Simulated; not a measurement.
# TiAu: the effect of functional

Crystal: TiAu.

```xyz
2
Lattice="3.0063 0.0000 0.0000 -1.5031 2.6035 0.0000 0.0000 0.0000 4.5842" Properties=species:S:1:pos:R:3 pbc="T T T"
Au    0.0000    1.7357    2.2921
Ti    0.0000    0.0000    0.0000
```

Measurements of this composition are mostly on another form, of space group No. 51.

The cell isn't the ideal one: volume scaled by 1.02.

Alike in all runs:

| Property | Result |
| --- | --- |
| Program | unnamed code |
| Task | single point |
| Potentials or basis | all-electron LAPW, scalar-relativistic |
| Cutoff | 234 eV (chosen from the basis error) |
| Basis error allowed | 0.001 eV/atom |
| k mesh | 10 × 10 × 6 |
| Occupations | fermi-dirac, width 0.05 eV |
| Spin | no spin polarisation |

| functional | pressure (GPa) |
| --- | --- |
| LDA | -13.3 |
| PBEsol | ? |
| r2SCAN | -5.9 |

Task: What does the run with functional PBEsol give?

Result: Pressure -9.4 GPa.

Wall times with 2 atoms in the input: LDA single point, 31 s; PBEsol single point, 34 s; r2SCAN single point, 38 s. They ran on one thread of Arm Neoverse V2. This isn't a like-for-like benchmark. The hosts were shared, and the program was a development build.
